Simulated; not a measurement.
**Deforming EuCd**

```xyz
2
Lattice="3.9169 0.0000 0.0000 0.0000 3.9169 0.0000 0.0000 0.0000 3.9169" Properties=species:S:1:pos:R:3 pbc="T T T"
Eu    1.9584    1.9584    1.9584
Cd    0.0000    0.0000    0.0000
```

Atom numbers follow the list: Eu1, Cd2.

The cell is the one relaxed in the Materials Project (mp-580236), not relaxed further here; entries there can be hypothetical.

Where the f shell is localised, expect the real compound to differ from this run without U.

The magnetic state is the one reached from the start moments; no search over orders was made, so it needn't be the ground state.

Spin–orbit coupling is left out, though it moves levels of the heavy atoms by tenths of an eV or more.

Level of theory: DFT, LDA, all-electron LAPW, scalar-relativistic.

The runs use a Γ-centred 11×11×11 k mesh, Fermi–Dirac smearing of 0.05 eV, basis error target 0.25 meV/atom, spin-polarised from start moments Eu1 7 μB.

The unchanged cell is at -3.87 GPa.

In a metal, stresses and small energies carry noise from the k mesh.

x, y and z are the Cartesian axes of the cell as listed; fractional coordinates follow a strain, and an engineering shear is twice the off-diagonal strain component.

Problem. With this change (xy engineering shear strain of -2 %), what becomes of the energy and stress and moment?

Solution. Energy change under 1 meV/atom; stress change (xx, yy, zz, yz, xz, xy) 0.01, 0.01, 0.02, 0.00, 0.00, 0.50 GPa, compression positive; moment 7.04 → 7.04 μB.

Timing: of two timed runs behind this (inputs of 2 atoms), the shorter took 99 s of wall time and the longer 17 min, on one thread (processor not recorded). Launch command of the longer: `dft run input.yaml --threads 1 --pin off --max-ram 3072MiB --backend cpu --events-out ev --progress --plain --runs-dir out`. The program was a development build.
